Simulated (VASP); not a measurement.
The system is La3InN.

```
La In N
1.0
     5.12750    0.00000    0.00000
     0.00000    5.12750    0.00000
     0.00000    0.00000    5.12750
La In N
3 1 1
Cartesian
  2.5638 0.0000 2.5638
  0.0000 2.5638 2.5638
  2.5638 2.5638 0.0000
  0.0000 0.0000 0.0000
  2.5638 2.5638 2.5638
```

* Program: VASP 6.6.1
* Task: single point
* Functional: PBE
* Potentials or basis: VASP PAW PBE potentials, release 64 (La, In, N)
* Cutoff: 900 eV
* k mesh: 6 × 6 × 6
* Occupations: gaussian, width 0.02 eV
* Spin: no spin polarisation

On this cell: pressure 0.6 GPa; largest force zero by symmetry; band gap on the k mesh none (metal or under the smearing width).

The same run follows on a disturbed copy (grid = ENCUT=900 k=6x6x6 ISMEAR=0 SIGMA=0.02 PREC=Accurate EDIFF=1e-08 LREAL=False ADDGRID=False LASPH=True; atoms moved at random, drawn with an rms of 0.1 Å):

```
La In N
1.0
     5.12750    0.00000    0.00000
     0.00000    5.12750    0.00000
     0.00000    0.00000    5.12750
La In N
3 1 1
Direct
  0.49882 0.00995 0.50194
  0.99920 0.51220 0.51231
  0.50009 0.48391 0.00294
  0.01419 0.99837 0.99875
  0.50551 0.48962 0.52247
```

What does the disturbed cell give?

The energy (extrapolated to zero smearing) moves by +13.2 meV/atom; pressure 0.9 GPa; largest force 0.495 eV/Å; band gap on the k mesh none (metal or under the smearing width).

Forces in eV/Å, atoms in the order of the input:
```
La   0.102 -0.479  0.075
La   0.090 -0.122 -0.075
La   0.095  0.305  0.262
In  -0.183  0.011  0.129
N   -0.104  0.284 -0.391
```

Stress tensor (GPa, compression positive):
```
 0.65  0.12 -0.02
 0.12  0.93  0.13
-0.02  0.13  1.01
```

Time and hardware: of two timed runs behind this (PBE single point; inputs of 5 atoms), the shorter took 4.3 min of wall time and the longer 15 min, on one MPI rank of Intel Xeon Platinum 8488C (Sapphire Rapids). Launch command: `mpirun -np 1 vasp_std > vasp.out`. The hosts were shared with other jobs.
